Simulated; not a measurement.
Space group P6/mmm (No. 191). a = 5.821 Å, b = 5.821 Å, c = 4.524 Å, α = 90.00°, β = 90.00°, γ = 120.00°
```tsv
atom	site	symmetry	x	y	z
K	1a	6/mmm	0.0000	0.0000	0.0000
Au	3g	mmm	0.5000	0.0000	0.5000
Au	2c	-6m2	0.3333	0.6667	0.0000
```

Equation of state of this KAu$_{5}$ structure (not necessarily the ground state), with shape and atoms relaxed at each volume where symmetry leaves them free. It has no gap at any of these volumes. These are results of DFT PBE, scalar-relativistic, plane waves, PAW, not measurements.

Cutoff 420 eV; k points 9×9×8 on the computed 6-atom cell (Γ-centred); Gaussian smearing, width 0.10 eV; no spin polarisation.

```
V (Å³/atom) E − E(largest V) (meV/atom) P (GPa)
     19.472                        61.28    14.04
     20.136                        13.22     9.34
     20.800                       -17.16     5.51
     21.464                       -33.22     2.44
     22.127                       -37.96    -0.01
     22.791                       -33.90    -1.85
     23.455                       -22.98    -3.37
     24.340                         0.00    -4.89
```

Question: Fit a third-order Birch–Murnaghan equation to E(V).

Answer: V0 = 22.13 Å³/atom, B0 = 71 GPa, B0' = 7.0.

Spin-orbit coupling is left out, which matters for the bands of heavy elements.

Wall-clock times with 6 atoms in the input, where recorded: PBE fixed-volume relaxation (7 runs), 79 s to 2 min each on one thread (processor not recorded); PBE cell relaxation, 2.7 min on one thread of Arm Neoverse V2. This isn't a like-for-like benchmark. Some hosts were shared, and the program was a development build.
